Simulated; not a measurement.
# Random displacements in ZrS

These are results of an electronic-structure code, DFT PBEsol, scalar-relativistic, plane waves, PAW, not measurements. Cutoff 420 eV, Γ-centred 10×10×10 k-points, Gaussian smearing of 0.15 eV. No spin polarisation. Energies are free energies at this smearing, counted from the undisturbed cell; pressure is positive in compression.

Reference structure (as given, not relaxed at this level, and it needn't be the usual structure):

```
Zr S
1.0
     5.25000    0.00000    0.00000
     0.00000   -5.25000    0.00000
     0.00000    0.00000   -5.25000
Zr S
4 4
Direct
  0.00000 0.50000 0.50000
  0.50000 0.00000 0.50000
  0.50000 0.50000 0.00000
  0.00000 0.00000 0.00000
  0.50000 0.00000 0.00000
  0.00000 0.50000 0.00000
  0.00000 0.00000 0.50000
  0.50000 0.50000 0.50000
```

The atoms are displaced (Å, in the unstrained cell):

```tsv
atom	ux	uy	uz
Zr1	-0.015	-0.109	0.013
Zr2	-0.008	0.070	-0.026
Zr3	0.060	-0.009	0.042
Zr4	0.033	-0.012	0.017
S5	-0.056	-0.011	-0.041
S6	-0.015	0.010	-0.057
S7	-0.006	-0.011	0.000
S8	0.006	0.072	0.053
```

The cell is not strained.

(1) What are the energy change, the stress and the forces?

Answers

(1) ΔE = 3.9 meV/atom; stress (xx, yy, zz, yz, xz, xy; compression positive) (-6.31, -5.36, -6.28, 0.02, -0.01, -0.02) GPa.
```
atom Fx (eV/Å) Fy Fz
 Zr1       0.04   0.15  -0.52
 Zr2       0.06   0.38  -0.29
 Zr3      -0.25  -0.27   0.31
 Zr4      -0.50   0.33   0.10
  S5       0.52   0.02   0.10
  S6       0.40  -0.04   0.43
  S7      -0.06  -0.58   0.05
  S8      -0.19   0.01  -0.17
```

Cost: 1 run of about 8.4 core-minutes, on Arm Neoverse V1 (shared hosts).